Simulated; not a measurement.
## BeTe under changes of volume

One of the cells (21.254 Å³/atom); the others are scaled copies at fixed shape and fractional positions:

```
Te Be
1.0
     0.00000    2.77000    2.77000
     2.77000    0.00000    2.77000
     2.77000    2.77000    0.00000
Te Be
1 1
Direct
  0.75000 0.75000 0.75000
  0.00000 0.00000 0.00000
```

```yaml
Program: an electronic-structure code
Functional: r2SCAN
Potentials_or_basis: all-electron LAPW, scalar-relativistic
Cutoff: 227 eV (chosen from the basis error)
Basis_error_allowed: 0.001 eV/atom
k_mesh: 8 × 8 × 8
Occupations: fermi-dirac, width 0.05 eV
Spin: no spin polarisation
```

```tsv
volume (Å³/atom)	energy over the lowest point (meV/atom)	pressure (GPa)	gap on the mesh (eV)
19.979	70.86	9.5	2.04
20.404	48.31	7.6	2.10
20.829	30.60	5.8	2.16
21.254	?	?	?
21.679	7.99	2.8	2.27
22.104	2.34	1.5	2.32
22.529	0.00	0.3	2.36
```

Question: What does the run at 21.254 Å³/atom give?

Answer: Energy over the lowest point 17.29 meV/atom; pressure 4.2 GPa; gap on the mesh 2.22 eV.

Worked out: A Birch-Murnaghan fit of order 3 (a polynomial in V^(-2/3)) to the other rows has its minimum at 22.64 Å³/atom, just outside them, with B0 = V·E''(V) = 59 GPa and B' = 3.9. It gives 17.29 meV/atom at 21.254 Å³/atom, against the run's 17.29, and -dE/dV = 4.2 GPa, against 4.2. A straight line through the other rows of the gap, of slope 2.7 eV per unit of ln V, gives 2.21 eV, against the run's 2.22.

Energies are extrapolated to zero smearing.

Caveats: spin-orbit coupling is left out, which moves the levels of the heavy elements.

A mesh can miss the band edges.

Time and hardware: 7 timed runs behind this (r2SCAN single point; inputs of 2 atoms) needed 7.6 to 8.3 s of wall time each (median 7.8 s), on one thread of Intel Xeon Platinum 8375C (Ice Lake). Launch command: `dft run input.yaml --threads 1 --pin off --max-ram 3072MiB --backend cpu --events-out ev --progress --plain --runs-dir out`. The hosts were shared, so the times are rough. The program was a development build.
